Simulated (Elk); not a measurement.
**Doping Ti2Pd through the nuclear charge of Ti**

Fractional nuclear charges stand for the mean of neighbouring elements (the virtual-crystal approximation); no such atom exists.

The cell is held:

```
cell (Å)
  -1.5450 1.5450 5.0270
  1.5450 -1.5450 5.0270
  1.5450 1.5450 -5.0270
atom  nuclear charge  fractional position
  1  22.00  0.3400 0.3400 0.0000
  2  22.00  0.6600 0.6600 0.0000
  3  46.00  0.0000 0.0000 0.0000
```

The cell is entry 1522585 of the Crystallography Open Database, unrelaxed.

Level of theory: DFT with PBE, scalar-relativistic, in Elk 11.2.3 (with local patches); a Γ-centred 14×14×14 k mesh, Fermi–Dirac smearing of 0.054 eV, R·Kmax = 7.5, lmax = 8, sphere radii Ti 2.33, Pd 2.53 bohr, no spin polarisation. all-electron APW+lo with Dirac cores.

Elk's basis wasn't converged run by run.

Atoms 1, 2 change charge, and the electrons follow. A fractional atom takes the basis of the next heavier element. The Pd 3d5/2 level counts as depth below the Fermi level (valence top where gapped). N(EF) comes from the interpolated density of states, gaps from the mesh and a band path.

```json
{"charges": "21.60 (Sc–Ti)", "gap (eV)": "0.00", "N(EF), interpolated DOS (states/eV/atom)": "1.01", "sphere electrons − Z, atom 1": "-1.795", "interstitial electrons": "4.467", "Pd 3d5/2 (eV)": "323.37"}
{"charges": "21.90 (Sc–Ti)", "gap (eV)": "0.00", "N(EF), interpolated DOS (states/eV/atom)": "0.76", "sphere electrons − Z, atom 1": "-1.811", "interstitial electrons": "4.520", "Pd 3d5/2 (eV)": "323.41"}
{"charges": "22.00 (Ti)", "gap (eV)": "0.00", "N(EF), interpolated DOS (states/eV/atom)": "0.76", "sphere electrons − Z, atom 1": "-1.813", "interstitial electrons": "?", "Pd 3d5/2 (eV)": "323.42"}
{"charges": "host + -0.10 e on a uniform background", "gap (eV)": "0.00", "N(EF), interpolated DOS (states/eV/atom)": "0.77", "sphere electrons − Z, atom 1": "?", "interstitial electrons": "4.491", "Pd 3d5/2 (eV)": "323.40"}
```

Problem. What belongs in the row "22.00 (Ti)", column "interstitial electrons"?

Solution. 4.532.

Problem. What belongs in the row "host + -0.10 e on a uniform background", column "sphere electrons − Z, atom 1"?

Solution. -1.832.

Problem. One more run of the series gave gap (eV) = 0.00, N(EF), interpolated DOS (states/eV/atom) = 0.76, sphere electrons − Z, atom 1 = -1.812, interstitial electrons = 4.527, Pd 3d5/2 (eV) = 323.42. Which charges did it have?

Solution. 21.95 (Sc–Ti). Other candidates weren't computed, and some may come near.

Problem. Test the rigid-band picture on the row 21.90 (Sc–Ti).

Solution. It removes 0.20 electrons a cell. With a mean N(EF) of 2.29 states/eV a cell, rigid bands would move the Fermi level by -0.09 eV. The Pd 3d5/2 level deepens by -0.01 eV. The two needn't agree, since the added charge also shifts the potential at the watched atom.

Cost: 5 timed runs behind this (inputs of 3 atoms) needed 2.9 to 3 min of wall time each (median 3 min), on one thread of Arm Neoverse V1. Launch command: `OMP_NUM_THREADS=1 elk`. The machines were shared, so the times are rough.
